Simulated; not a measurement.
KCl with Se replacing Cl: Gradients around a point defect

Defect: Se replacing Cl, cell charge -1, 54 atoms; a supercell of KCl (rock salt type, Fm-3m) built from an entry of the Crystallography Open Database (COD), with the ions relaxed around the defect (PBE).

Space group Fm-3m (No. 225); a = 18.8788 Å.

| site | Wyckoff | site symmetry | x | y | z |
| --- | --- | --- | --- | --- | --- |
| K1 | 32f | .3m | 0.3343 | 0.8343 | 0.8343 |
| K2 | 24e | 4m.m | 0.5000 | 0.0000 | 0.8358 |
| K6 | 48h | m.m2 | 0.8337 | 0.1663 | 0.0000 |
| K27 | 4a | m-3m | 0.0000 | 0.5000 | 0.5000 |
| Se | 4b | m-3m | 0.5000 | 0.0000 | 0.0000 |
| Cl29 | 48i | m.m2 | 0.6698 | 0.1698 | 0.0000 |
| Cl32 | 32f | .3m | 0.8332 | 0.1668 | 0.1668 |
| Cl42 | 24e | 4m.m | 0.0000 | 0.5000 | 0.3346 |

One atom of each set is listed; the run and its k-mesh use a cell of 54 atoms with edges of 13.35, 13.35, 13.35 Å.

The numbers come from a DFT calculation (PBE, plane waves and PAW, scalar-relativistic, 420 eV cutoff, Γ-centred 2×2×2 k-points, Fermi–Dirac smearing 0.01 eV, cell charge -1).

C_Q = eQV_zz/h, which is 24.18 MHz for Q = 1 b and V_zz = 10²¹ V/m²; η = (V_xx − V_yy)/V_zz.

Moments used: Q(39K) = 60.30 mb; Q(35Cl) = -81.12 mb. A dash for C_Q marks nuclei without such a moment.

(1) List the sites by distance from the defect with their parameters.

Answers

(1) The run is not spin-polarised.

| site | atoms alike | distance (Å) | to the next image (Å) | V_zz (10²¹ V/m²) | η | C_Q (MHz) |
| --- | --- | --- | --- | --- | --- | --- |
| Se | 1 | 0.00 | 13.35 | 0.00 | – | – |
| K2 | 6 | 3.10 | 11.37 | -1.82 | 0.00 | -2.66 |
| Cl29 | 12 | 4.53 | 8.82 | -0.75 | 0.13 | 1.47 |
| K1 | 8 | 5.42 | 9.46 | 0.11 | 0.00 | 0.156 |
| Cl42 | 6 | 6.32 | 9.94 | -0.17 | 0.00 | 0.336 |
| K6 | 12 | 7.04 | 7.04 | 0.27 | 0.98 | 0.389 |
| Cl32 | 8 | 7.71 | 7.71 | 0.14 | 0.00 | -0.270 |
| K27 | 1 | 9.44 | 9.44 | 0.00 | – | 0 |

In the pure host every site is cubic and has no gradient, so all of these come from the defect and its images.

The impurity has 6 K at 3.10 Å.

The defect repeats with the cell of 54 atoms, so it feels its images. K6, Cl32 and K27 lie about as near to a second image as to the first, so V_zz and η there (zeros too) aren't those beside a lone defect. The relaxation keeps the site symmetry m-3m of the start, so the impurity can't leave its site; a start off the site could end lower. A uniform background compensates the cell's charge. Where η is near 1 the sign of V_zz means little.

The run behind this (54 atoms in its input) took 97 s of wall time on 4 threads of Arm Neoverse V2, with a peak memory of 6.4 GiB. The command was `dft run input.yaml --threads 4 --pin off --max-ram 8192MiB --backend cpu --events-out ev --progress --plain --runs-dir out`. The machine was shared, and the program was a development build.
